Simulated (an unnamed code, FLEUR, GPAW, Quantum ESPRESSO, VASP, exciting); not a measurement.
**SiC: programs and potentials compared**

```
Si C
1.0
     0.00000    2.17900    2.17900
     2.17900    0.00000    2.17900
     2.17900    2.17900    0.00000
Si C
1 1
Direct
  0.00000 0.00000 0.00000
  0.75000 0.75000 0.75000
```

Alike in all runs: task band structure; functional LDA; k mesh 10 × 10 × 10; occupations fermi-dirac, width 0.05 eV; no spin polarisation; no spin-orbit coupling. LDA stands for any of its common fits. Pressure is positive in compression and, in plane waves, holds the error of the finite cutoff. Gaps are the smaller of the mesh's and the band path's.

| program and potentials | plane-wave cutoff (eV) | notes | band gap (eV) | pressure (GPa) |
| --- | --- | --- | --- | --- |
| FLEUR, all-electron, FLAPW | - | - | 1.32 | - |
| Quantum ESPRESSO, PseudoDojo 0.4.1 SR LDA stringent | 1116 | - | 1.33 | -4.96 |
| VASP, LDA PAW files C, Si, 520 eV | 520 | - | 1.30 | -4.03 |
| unnamed code, all-electron LAPW, scalar-relativistic | - | - | 1.32 | -4.44 |
| GPAW, the program's PAW data sets (release 1.2.1) made for this functional | 800 | - | 1.31 | -3.32 |
| exciting, all-electron LAPW+lo, shipped species files, valence relativity iora* | - | - | 1.32 | - |

The band gap spans 1.30 (VASP, LDA PAW files C, Si, 520 eV) to 1.33 eV (Quantum ESPRESSO, PseudoDojo 0.4.1 SR LDA stringent), with all-electron results at 1.32. The pressure spans -4.96 (Quantum ESPRESSO, PseudoDojo 0.4.1 SR LDA stringent) to -3.32 GPa (GPAW, the program's PAW data sets (release 1.2.1) made for this functional), with all-electron results at -4.44.

The functional is the same throughout but for its coding, so the spread measures potentials, basis and numerics; runs on potential files found faulty are left out.

Cost of the runs:

- FLEUR: started by `inpgen -f crystal.txt -profile fastHighL; fleur_MPI; fleur_MPI (bands)`.
- Quantum ESPRESSO: started by `OMP_NUM_THREADS=1 pw.x -in pw.in > pw.out; OMP_NUM_THREADS=1 pw.x -in bands.in > bands.out`.
- VASP: started by `mpirun -np 1 vasp_std > vasp.out`.
- unnamed code: 7.8 s of wall time on 1 thread of an Intel Xeon Platinum 8375C (Ice Lake), started by `dft run input.yaml --threads 1 --pin off --max-ram 3072MiB --backend cpu --events-out ev --progress --plain --runs-dir out`.
- GPAW: started by `OMP_NUM_THREADS=1 python run.py`.
- exciting: started by `OMP_NUM_THREADS=1 exciting_smp`.

Time is that of a single run on a shared host, so it is rough. A run may also have computed things that aren't shown. The unnamed code was a development build. The version of Quantum ESPRESSO was 7.5.
